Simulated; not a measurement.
Method: DFT PBE, scalar-relativistic, plane waves, PAW. All cells share a 420 eV cutoff and Γ-centred k meshes spaced at most about 0.3 Å⁻¹ (about 0.25 or finer for metals, 2π included). Spin is collinear in cells that carry moments; the others ran without spin or lost their moments.

These are static total energies at zero pressure.

**Question.** Which of these relaxed structures of Cr3C2 is the lowest in energy?
1.
(parallel moments up to 2.3 μB)
Space group P4/mmm (No. 123). a = 3.314 Å, b = 3.314 Å, c = 4.204 Å, α = 90.00°, β = 90.00°, γ = 90.00°
| atom | site | symmetry | x | y | z |
| --- | --- | --- | --- | --- | --- |
| Cr | 2f | mmm. | 0.0000 | 0.5000 | 0.0000 |
| Cr | 1d | 4/mmm | 0.5000 | 0.5000 | 0.5000 |
| C | 2g | 4mm | 0.0000 | 0.0000 | 0.6730 |

2.
(no moments)
Space group Cmcm (No. 63). a = 2.815 Å, b = 9.205 Å, c = 6.900 Å, α = 90.00°, β = 90.00°, γ = 90.00°
```csv
atom,site,symmetry,x,y,z
Cr,4c,m2m,0.0000,0.4004,0.2500
Cr,8f,m..,0.0000,0.1428,0.4298
C,4c,m2m,0.5000,0.2541,0.2500
C,4b,2/m..,0.5000,0.0000,0.5000
```

**Answer.** 2. The other, cell 1, lies 0.50 eV/atom higher. Counting C atoms around Cr (those within 1.25 times the shortest such distance or 1.15 times the sum of covalent radii; a plus sign parts nearer from farther groups; a slash parts the counts of unlike sites): cell 2 has Cr 4/4+1; cell 1 has Cr 4/8. Cell 1 holds C–C pairs (shortest 1.45 Å); in cell 2 the shortest C–C distance is 2.82 Å. Origin: cell 1, invented; cell 2, reached from a Materials Project cell.

A magnetic state wasn't ruled out in cells without spin, among them Cmcm. Another magnetic order may lie lower. Cells relaxed within their symmetry can be saddle points. Some types were kept out of the candidates beforehand, so the set may lack a known form.
